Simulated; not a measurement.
**InCl: convergence and cost**

One table from this session's results is given with a row withheld; the runs are named, their logs left out.

Computed with an electronic-structure code (DFT r2SCAN, scalar-relativistic, plane waves, PAW, unless a step's input says otherwise).

### The structure to begin with

The structure is orthorhombic, space group Cmcm (No. 63). The conventional cell has a = 4.327 Å, b = 12.215 Å, c = 4.434 Å, α = 90.00°, β = 90.00°, γ = 90.00°. Around In (site symmetry m2m) lie 5 Cl at 2.82 to 3.16 Å. Cl (site symmetry m2m) has 5 In at 2.82 to 3.16 Å as nearest neighbours.

Coordinates:

```xyz
4
Lattice="2.1634 -6.1076 0.0000 2.1634 6.1076 0.0000 0.0000 0.0000 4.4337" Properties=species:S:1:pos:R:3 pbc="T T T"
In    2.1634    1.3400    3.3253
In    2.1634   -1.3400    1.1084
Cl    2.1634   -4.1584    1.1084
Cl    2.1634    4.1584    3.3253
```

The structure comes from the Materials Project (structure only); it is used as listed.

Set-up of the first run:

Input file input.yaml:

```yaml
crystal:
  lattice:
    - [2.1634359869, -6.1076366535, 0.0]
    - [2.1634359869, 6.1076366535, 0.0]
    - [0.0, 0.0, 4.43369647]
  atoms:
    - { symbol: In, position: [0.39030126, 0.60969874, 0.75] }
    - { symbol: In, position: [0.60969874, 0.39030126, 0.25] }
    - { symbol: Cl, position: [0.8404269, 0.1595731, 0.25] }
    - { symbol: Cl, position: [0.1595731, 0.8404269, 0.75] }
basis:
  ecutwfc: 500
kpoints:
  mp_grid: { grid: [4, 4, 4] }
hamiltonian:
  xc: r2scan
scf:
  occupations: { method: gaussian, width: 0.1 }
output:
  forces: true
  stress: true
  eigenvalues: true
```

Steps of the session up to this table: Probe: one point at the start; The base run; K-point mesh set to 1×1×1; K-point mesh set to 2×2×2; K-point mesh: 4×4×4; K-point mesh: 6×6×4; K-point mesh: 6×6×6; K-point mesh: 8×8×8; K-point mesh set to 10×10×10.

One of the session's tables, all rows but one given; the rest of the session is left out.

```
    mesh  ΔE (meV/atom)  pressure (GPa)  largest change of a force component (eV/Å)  gap on the mesh (eV)
   1×1×1           -268           -1.36                                       1.842                 4.686
   2×2×2           15.3            0.16                                       0.180                 1.809
   4×4×4           0.17            0.03                                       0.008                 1.569
   6×6×4           0.01            0.02                                       0.008                 1.614
   6×6×6           0.07            0.01                                       0.001                 1.351
   8×8×6              ?               ?                                           ?                     ?
   8×8×8           0.00            0.01                                       0.000                 1.374
10×10×10           0.00            0.01                                       0.000                 1.411
```

Estimate the missing values for 8×8×6.

The run gave: ΔE (meV/atom): 0.06; pressure (GPa): 0.01; largest change of a force component (eV/Å): 0.001; gap on the mesh (eV): 1.332. In the column «ΔE (meV/atom)» it lies between 6×6×4 (0.01) and 6×6×6 (0.07).

Caveats from the session: The error changes sign along the series, since a k mesh isn't variational.

Time and hardware: 9 of the runs behind this (r2SCAN single point; inputs of 4 atoms) took 4 to 57 s of wall time each (median 14 s), on 2 threads (processor not recorded). The program was a development build.
